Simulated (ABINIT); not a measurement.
# IrPt (R-3m) in ABINIT: relaxation of cell and atoms with LDA

Aim: the relaxation of cell and atoms of IrPt with LDA.

All numbers are computed with ABINIT 10.8.3 (patched build); they aren't measurements. Logs are shortened: lines on timing, memory, paths and dates and some standing lists are left out, and cuts for length are marked. The log counts tension as positive stress, the text compression.

## (1) The structure

Symmetry: R-3m, No. 166, trigonal system. The conventional cell has a = 2.785 Å, b = 2.785 Å, c = 13.499 Å, α = 90.00°, β = 90.00°, γ = 120.00°. Around Pt (site symmetry -3m) lie 6 Ir at 2.77 Å and 6 Pt at 2.78 Å. Ir (site symmetry -3m) has 6 Pt at 2.77 Å and 6 Ir at 2.78 Å as nearest neighbours.

The cell comes from a database or a generator and needn't be the stable form of this composition.

## (2) Relaxation of cell and atoms, LDA

Contents of run.abi:

```
# Pseudopotentials
pp_dirpath "./"
pseudos "Pt.LDA_PW-JTH.xml, Ir.LDA_PW-JTH.xml"

# Structure
acell 9.0297279704 9.0297279704 9.0297279705
rprim
     0.2914043172     0.1682423609     0.9416889252
    -0.2914043172     0.1682423609     0.9416889252
     0.0000000000    -0.3364847219     0.9416889252
ntypat 2
znucl 78 77
natom 2
typat 1 2
chkprim 0
chksymtnons 0
tolsym 1.0e-6
xred
            1/2            1/2            1/2
            0.0            0.0            0.0

# Plane-wave basis
ecut 16.0
pawecutdg 32.0
pawovlp -1
ecutsm 0.5

# k points
kptopt 1
ngkpt 8 8 8
nshiftk 1
shiftk 0.0 0.0 0.0

# Exchange and correlation
ixc 7

# Bands and occupations
nband 17
occopt 3
tsmear 0.05 eV

# SCF cycle
nstep 80
tolvrs 1.0e-10

# Output
iomode 3
prteig 0
prtebands 0
prtwf 0
prtden 0

# Relaxation
ionmov 2
optcell 2
ntime 50
tolmxf 2.0e-5
dilatmx 1.08
```

Potentials or basis: JTH PAW LDA v2.0.

Launch:

```sh
> abinit run.abi > log 2>&1
```

run.abo:

```text
.Version 10.8.3 of ABINIT
 Symmetries : space group R-3 m (#166); Bravais hR (rhombohedral)
================================================================================
 Values of the parameters that define the memory need of the present run
     intxc =       0    ionmov =       2      iscf =      17    lmnmax =      18
     lnmax =       6     mgfft =      36  mpssoang =       3    mqgrid =    3001
     natom =       2  nloc_mem =       2    nspden =       1   nspinor =       1
    nsppol =       1      nsym =      12    n1xccc =       1    ntypat =       2
    occopt =       3   xclevel =       1
       mpw =         796          nfft =       46656          nkpt =          65
 PAW method is used; the additional fine FFT grid is defined by:
   mgfftf=        50    nfftf =    125000
================================================================================
================================================================================

--------------------------------------------------------------------------------
------------- Echo of variables that govern the present computation ------------
--------------------------------------------------------------------------------
 -outvars: echo values of preprocessed input variables --------
            acell      9.0297279704E+00  9.0297279704E+00  9.0297279705E+00 Bohr
              amu      1.95080000E+02  1.92220000E+02
          chkprim           0
      chksymtnons           0
          dilatmx      1.08000000E+00
             ecut      1.60000000E+01 Hartree
           ecutsm      5.00000000E-01 Hartree
           ionmov           2
                       outvar_i_n : Printing only first  50 k-points.
              ixc           7
                       outvar_i_n : Printing only first  50 k-points.
         kptrlatt        8    0    0      0    8    0      0    0    8
          kptrlen      4.21008274E+01
            natom           2
            nband          17
            ngfft          36      36      36
          ngfftdg          50      50      50
             nkpt          65
            nstep          80
             nsym          12
            ntime          50
           ntypat           2
                       prtocc : prtvol=0, do not print more k-points.
           occopt           3
          optcell           2
        pawecutdg      3.20000000E+01 Hartree
          pawovlp     -1.0000000000E+00
           prtden           0
        prtebands           0
           prteig           0
            prtwf           0
            rprim      2.9140431720E-01  1.6824236090E-01  9.4168892520E-01
                      -2.9140431720E-01  1.6824236090E-01  9.4168892520E-01
                       0.0000000000E+00 -3.3648472190E-01  9.4168892520E-01
          spgroup         166
           tolmxf      2.00000000E-05
           tolsym      1.00000000E-06
           tolvrs      1.00000000E-10
           tsmear      1.83746611E-03 Hartree
            typat      1  2
           useylm           1
                       outvars : Printing only first  50 k-points.
           xangst      4.0205835395E-17 -2.4781939060E-10  6.7495453792E+00
                       0.0000000000E+00  0.0000000000E+00  0.0000000000E+00
            xcart      7.5978017560E-17 -4.6831077692E-10  1.2754792241E+01
                       0.0000000000E+00  0.0000000000E+00  0.0000000000E+00
             xred      5.0000000000E-01  5.0000000000E-01  5.0000000000E-01
                       0.0000000000E+00  0.0000000000E+00  0.0000000000E+00
            znucl       78.00000   77.00000

================================================================================

 chkinp: Checking input parameters for consistency.

================================================================================
== DATASET  1 ==================================================================

--- !DatasetInfo
iteration_state: {dtset: 1, }
dimensions: {natom: 2, nkpt: 65, mband: 17, nsppol: 1, nspinor: 1, nspden: 1, mpw: 796, }
cutoff_energies: {ecut:  16.0, pawecutdg:  32.0, }
electrons: {nelect:   2.50000000E+01, charge:   0.00000000E+00, occopt:   3.00000000E+00, tsmear:   1.83746611E-03, }
meta: {optdriver: 0, ionmov: 2, optcell: 2, iscf: 17, paral_kgb: 0, }
...

 Exchange-correlation functional for the present dataset will be:
  LDA: Perdew-Wang 92 LSD fit to Ceperley-Alder data - ixc=7
  J.P.Perdew and Y.Wang, PRB 45, 13244 (1992)

 Real(R)+Recip(G) space primitive vectors, cartesian coordinates (Bohr,Bohr^-1):
 R(1)=  2.6313017  1.5191828  8.5031948  G(1)=  0.1900200  0.1097081  0.0392010
 R(2)= -2.6313017  1.5191828  8.5031948  G(2)= -0.1900200  0.1097081  0.0392010
 R(3)=  0.0000000 -3.0383655  8.5031948  G(3)=  0.0000000 -0.2194162  0.0392010
 Unit cell volume ucvol=  2.0394546E+02 bohr^3
 Angles (23,13,12)=  3.38840983E+01  3.38840983E+01  3.38840983E+01 degrees

 Coarse grid specifications (used for wave-functions):

 getcut: wavevector=  0.0000  0.0000  0.0000  ngfft=  36  36  36
         ecut(hartree)=     18.662   => boxcut(ratio)=   2.05016

 Fine grid specifications (used for densities):

 getcut: wavevector=  0.0000  0.0000  0.0000  ngfft=  50  50  50
         ecut(hartree)=     37.325   => boxcut(ratio)=   2.01384

--- Pseudopotential description ------------------------------------------------
- pspini: atom type   1  psp file is ./Pt.LDA_PW-JTH.xml
 Pseudopotential format is: paw10
 basis_size (lnmax)=  6 (lmn_size= 18), orbitals=   0   0   1   1   2   2
 Spheres core radius: rc_sph= 2.51621648
 Shapefunction is SIN type: shapef(r)=[sin(pi*r/rshp)/(pi*r/rshp)]**2
 Radius for shape functions =  2.25451594
 Compensation charge density is not taken into account in XC energy/potential

- pspini: atom type   2  psp file is ./Ir.LDA_PW-JTH.xml
 Pseudopotential format is: paw10
 basis_size (lnmax)=  6 (lmn_size= 18), orbitals=   0   0   1   1   2   2
 Spheres core radius: rc_sph= 2.51065676
 Shapefunction is SIN type: shapef(r)=[sin(pi*r/rshp)/(pi*r/rshp)]**2
 Radius for shape functions =  2.20407242
 Compensation charge density is not taken into account in XC energy/potential

   1.62143984E+03                                ecore*ucvol(ha*bohr**3)
--------------------------------------------------------------------------------

================================================================================

=== [ionmov= 2] Broyden-Fletcher-Goldfarb-Shanno method (forces)
================================================================================

--- Iteration: ( 1/50) Internal Cycle: (1/1)
--------------------------------------------------------------------------------

---SELF-CONSISTENT-FIELD CONVERGENCE--------------------------------------------
[... 732 lines left out ...]
 Difference of energy with previous step (new-old):
           Absolute (Ha)=-7.22608E-10
           Relative     =-6.91242E-12

 At Broyd/MD step   7, gradients are converged :
  max grad (force/stress) = 1.0287E-06 < tolmxf= 2.0000E-05 ha/bohr (free atoms)

================================================================================

 ----iterations are completed or convergence reached----

 Mean square residual over all n,k,spin=   35.334E-09; max=  32.092E-06
 reduced coordinates (array xred) for    2 atoms
       0.500000000000      0.500000000000      0.500000000000
       0.000000000000      0.000000000000      0.000000000000
 rms dE/dt=  0.0000E+00; max dE/dt=  0.0000E+00; dE/dt below (all hartree)
    1       0.000000000000      0.000000000000      0.000000000000
    2       0.000000000000      0.000000000000      0.000000000000

 cartesian coordinates (angstrom) at end:
    1      0.00000000000000    -0.00000000024535     6.68238726254138
    2      0.00000000000000     0.00000000000000     0.00000000000000

 cartesian forces (hartree/bohr) at end:
    1     -0.00000000000000    -0.00000000000000    -0.00000000000000
    2     -0.00000000000000    -0.00000000000000    -0.00000000000000
 frms,max,avg= 0.0000000E+00 0.0000000E+00   0.000E+00  0.000E+00  0.000E+00 h/b

 cartesian forces (eV/Angstrom) at end:
    1     -0.00000000000000    -0.00000000000000    -0.00000000000000
    2     -0.00000000000000    -0.00000000000000    -0.00000000000000
 frms,max,avg= 0.0000000E+00 0.0000000E+00   0.000E+00  0.000E+00  0.000E+00 e/A
 length scales=  8.927328267904  8.927328267904  8.927328267952 bohr
              =  4.724138670420  4.724138670420  4.724138670445 angstroms
 Fermi (or HOMO) energy (hartree) =   0.46396   Average Vxc (hartree)=  -0.47914
 Eigenvalues (hartree) for nkpt=  65  k points:
 kpt#   1, nband= 17, wtk=  0.00195, kpt=  0.0000  0.0000  0.0000 (reduced coord)
  -1.35507   -1.34778   -1.34778    0.05802    0.16796    0.30535    0.30535    0.31398
   0.31928    0.31928    0.40600    0.40600    0.43428    0.48268    0.48268    0.70456
   0.71396
      occupation numbers for kpt#   1
   2.00000    2.00000    2.00000    2.00000    2.00000    2.00000    2.00000    2.00000
   2.00000    2.00000    2.00000    2.00000    2.00000    0.00008    0.00008    0.00000
   0.00000
 prteigrs : prtvol=0 or 1, do not print more k-points.

--- !EnergyTerms
iteration_state     : {dtset: 1, itime: 7, icycle: 1, }
comment             : Components of total free energy in Hartree
kinetic             :  1.78766996355580E+01
hartree             :  1.20882051103309E+01
xc                  : -6.55530576663674E+00
Ewald energy        : -9.98820148239674E+01
psp_core            :  8.40071461130880E+00
local_psp           : -4.60115157538579E+01
PAW spherical_terms :  9.54638524444625E+00
internal            : -1.04536831742818E+02
'-kT*entropy'       : -7.69949476244454E-04
total_energy        : -1.04537601692294E+02
total_energy_eV     : -2.84461305687754E+03
...

--- !EnergyTermsDC
iteration_state     : {dtset: 1, itime: 7, icycle: 1, }
comment             : '"Double-counting" decomposition of free energy'
band_energy         : -2.18915576161757E+00
Ewald energy        : -9.98820148239674E+01
psp_core            :  8.40071461130880E+00
xc_dc               : -1.07789405152299E+01
PAW spherical_terms : -8.74372504983612E-02
internal            : -1.04536833740004E+02
'-kT*entropy'       : -7.69949476244454E-04
total_energy_dc     : -1.04537603689481E+02
total_energy_dc_eV  : -2.84461311122374E+03
...

--- !EnergyTermsWithPAWCore
iteration_state     : {dtset: 1, itime: 7, icycle: 1, }
comment             : 'Components of total free energy, including PAW core contributions'
Total energy        : -3.62213972749898E+04
Total energy DC     : -3.62213972769869E+04
Total energy (eV)   : -9.85634431618870E+05
Total energy DC (eV): -9.85634431673216E+05
...

 Cartesian components of stress tensor (hartree/bohr^3)
  sigma(1 1)= -6.79017062E-09  sigma(3 2)=  2.49735057E-12
  sigma(2 2)= -6.76747561E-09  sigma(3 1)=  0.00000000E+00
  sigma(3 3)=  1.02871332E-08  sigma(2 1)=  0.00000000E+00

-Cartesian components of stress tensor (GPa)         [Pressure=  3.2074E-05 GPa]
- sigma(1 1)= -1.99773717E-04  sigma(3 2)=  7.34745905E-08
- sigma(2 2)= -1.99106007E-04  sigma(3 1)=  0.00000000E+00
- sigma(3 3)=  3.02657908E-04  sigma(2 1)=  0.00000000E+00

== END DATASET(S) ==============================================================
================================================================================

 -outvars: echo values of variables after computation  --------
            acell      8.9273282679E+00  8.9273282679E+00  8.9273282680E+00 Bohr
           etotal     -1.0453760369E+02
            fcart     -0.0000000000E+00 -0.0000000000E+00 -0.0000000000E+00
                      -0.0000000000E+00 -0.0000000000E+00 -0.0000000000E+00
            rprim      2.8817470963E-01  1.6637774610E-01  9.4301314006E-01
                      -2.8817470963E-01  1.6637774610E-01  9.4301314006E-01
                       0.0000000000E+00 -3.3275549231E-01  9.4301314007E-01
           strten     -6.7901706202E-09 -6.7674756146E-09  1.0287133194E-08
                       2.4973505715E-12  0.0000000000E+00  0.0000000000E+00
           xangst      4.1929324043E-17 -2.4535340026E-10  6.6823872625E+00
                       0.0000000000E+00  0.0000000000E+00  0.0000000000E+00
             xred      5.0000000000E-01  5.0000000000E-01  5.0000000000E-01
                       0.0000000000E+00  0.0000000000E+00  0.0000000000E+00
 Calculation completed.
```

It took 7.3 min on 1 thread of Arm Neoverse V2, shared host; peak memory 0.17 GiB.

What came out:

```
Free energy                            : -2844.6131 eV
Relaxed volume                         : 14.30 Å³/atom
Relaxed cell                           : a = 4.724 Å, b = 4.724 Å, c = 4.724 Å, α = 33.50°, β = 33.50°, γ = 33.50°
Space group after relaxing (to 0.05 Å) : R-3m (No. 166)
Energy gained by relaxing              : 46.8 meV/atom
Ionic steps                            : 7
Pressure after relaxing                : 0.0 GPa
Band gap on the k mesh                 : none (metal or under the smearing width)
```

The path:
| step | energy change (eV) | largest force (eV/Å) | pressure (GPa) | volume (Å³) |
| --- | --- | --- | --- | --- |
| 1 | 0.0000 | 0.0000 | -16.94 | 30.22 |
| 2 | -0.0916 | 0.0000 | -0.96 | 28.68 |
| 3 | -0.0928 | 0.0000 | 0.21 | 28.59 |
| 4 | -0.0935 | 0.0000 | 0.39 | 28.57 |
| 5 | -0.0936 | 0.0000 | 0.10 | 28.59 |
| 6 | -0.0936 | 0.0000 | 0.01 | 28.60 |
| 7 | -0.0936 | 0.0000 | 0.00 | 28.60 |

Final structure:
```yaml
crystal:
  lattice:
    - [1.36138, 0.78599, 4.45492]
    - [-1.36138, 0.78599, 4.45492]
    - [0.00000, -1.57198, 4.45492]
  atoms:
    - { symbol: Pt, position: [0.50000, 0.50000, 0.50000] }
    - { symbol: Ir, position: [0.00000, 0.00000, 0.00000] }
```
